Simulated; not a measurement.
NF3 on the (100) surface of Si$_{3}$N$_{4}$, space group P6_3/m (No. 176), its top face closed with F (H on the anions), its bottom face closed with F (H on the anions) (top face towards +c; held atoms: 1, 2, 3, 4, 5, 6, 7, 8, 9, 10, 11, 12, 13, 14), one molecule per 44.4 Å². Starting structure (flat, lowest atom N over a bridge F-F site; the molecule's atoms stand last):

```
CELL_PARAMETERS angstrom
5.82274 0.00000 0.00000
0.00000 7.61868 0.00000
0.00000 0.00000 27.09142
ATOMIC_POSITIONS crystal
Si 0.12554 0.47095 0.35477
Si 0.62554 0.47095 0.35477
N 0.37554 0.00000 0.37252
N 0.87554 0.00000 0.37252
N 0.37554 0.36491 0.37335
N 0.87554 0.36491 0.37335
N 0.12554 0.67991 0.38063
N 0.62554 0.67991 0.38063
Si 0.37554 0.79014 0.39716
Si 0.87554 0.79014 0.39716
Si 0.37554 0.18080 0.41131
Si 0.87554 0.18080 0.41131
N 0.12554 0.18500 0.44642
N 0.62554 0.18500 0.44642
N 0.37554 0.81457 0.46085
N 0.87554 0.81457 0.46085
Si 0.12554 0.82361 0.49618
Si 0.62554 0.82361 0.49618
Si 0.12554 0.21542 0.51020
Si 0.62554 0.21542 0.51020
N 0.37554 0.32663 0.52716
N 0.87554 0.32663 0.52716
N 0.12554 0.64245 0.53572
N 0.62554 0.64245 0.53572
N 0.12554 0.00617 0.53314
N 0.62554 0.00617 0.53314
Si 0.37554 0.53508 0.55204
Si 0.87554 0.53508 0.55204
F 0.12554 0.48923 0.29589
F 0.62554 0.48923 0.29589
H 0.37554 0.01870 0.33549
H 0.87554 0.01870 0.33549
H 0.12554 0.98679 0.57022
H 0.62554 0.98679 0.57022
F 0.37554 0.51389 0.61096
F 0.87554 0.51389 0.61096
F 0.91959 0.56074 0.70356
N 0.12554 0.51389 0.68479
F 0.28162 0.62678 0.70356
F 0.17541 0.35414 0.70356
```

Level of theory: DFT PBE+D3(BJ), scalar-relativistic, plane waves, PAW. Plane waves to 420 eV, a k mesh through Γ of 3×2×1 on the computed 40-atom cell and Gaussian smearing (0.05 eV); no spin polarisation. A dipole correction removes the field between periodic images along c.

E_ads is per molecule, from the clean relaxed slab and the free relaxed molecule; negative means bound; no zero-point or thermal terms, forces under 0.04 eV/Å, and the free molecule is spin-polarised where open-shell. Heights count from the highest slab atom.

Q: What does it relax to?

A: E_ads = -0.09 eV; the molecule stays whole. Final structure after 17 steps:

```xyz
40
Lattice="5.8227 0.0000 0.0000 0.0000 7.6187 0.0000 0.0000 0.0000 27.0914" Properties=species:S:1:pos:R:3 pbc="T T T"
Si    0.7310    3.5880    9.6112
Si    3.6424    3.5880    9.6112
N     2.1867    0.0000   10.0921
N     5.0981    0.0000   10.0921
N     2.1867    2.7802   10.1145
N     5.0981    2.7802   10.1145
N     0.7310    5.1800   10.3117
N     3.6424    5.1800   10.3117
Si    2.1867    6.0198   10.7596
Si    5.0981    6.0198   10.7596
Si    2.1867    1.3775   11.1430
Si    5.0981    1.3775   11.1430
N     0.7310    1.4095   12.0943
N     3.6424    1.4095   12.0943
N     2.1853    6.2065   12.4858
N     5.0971    6.2067   12.4857
Si    0.7299    6.2779   13.4438
Si    3.6414    6.2783   13.4430
Si    0.7308    1.6446   13.8214
Si    3.6422    1.6446   13.8213
N     2.1863    2.4937   14.2775
N     5.0979    2.4936   14.2778
N     0.7302    4.8998   14.5193
N     3.6417    4.8996   14.5160
N     0.7310    0.0510   14.4442
N     3.6423    0.0510   14.4441
Si    2.1866    4.0800   14.9556
Si    5.0968    4.0799   14.9558
F     0.7310    3.7275    8.0161
F     3.6424    3.7275    8.0161
H     2.2135    0.1422    9.0891
H     5.1241    0.1423    9.0891
H     0.7239    7.5230   15.4489
H     3.6353    7.5226   15.4487
F     2.1915    3.9117   16.5510
F     5.0924    3.9115   16.5515
F    -0.4604    4.5243   20.0254
N     0.7065    4.3365   19.2731
F     1.7042    4.5975   20.2233
F     0.7619    2.9431   19.1810
```

Each end is the local minimum that its start leads to.

Wall-clock times, where recorded: PBE+D3(BJ) single point (3 runs, 4 to 40 atoms), 2 to 15 s each; PBE+D3(BJ) cell relaxation (14 atoms), 19 s; PBE+D3(BJ) relaxation (3 runs, 36 to 40 atoms), 48 s to 10 min each. They ran on 4 threads of Intel Xeon 6975P-C (Granite Rapids). Launch command: `dft run input.yaml --threads 4 --pin off --max-ram 10240MiB --backend cpu --events-out ev --progress --plain --runs-dir out`. Each time covers all that its run computed. The hosts were shared, so the times are rough. The program was a development build.
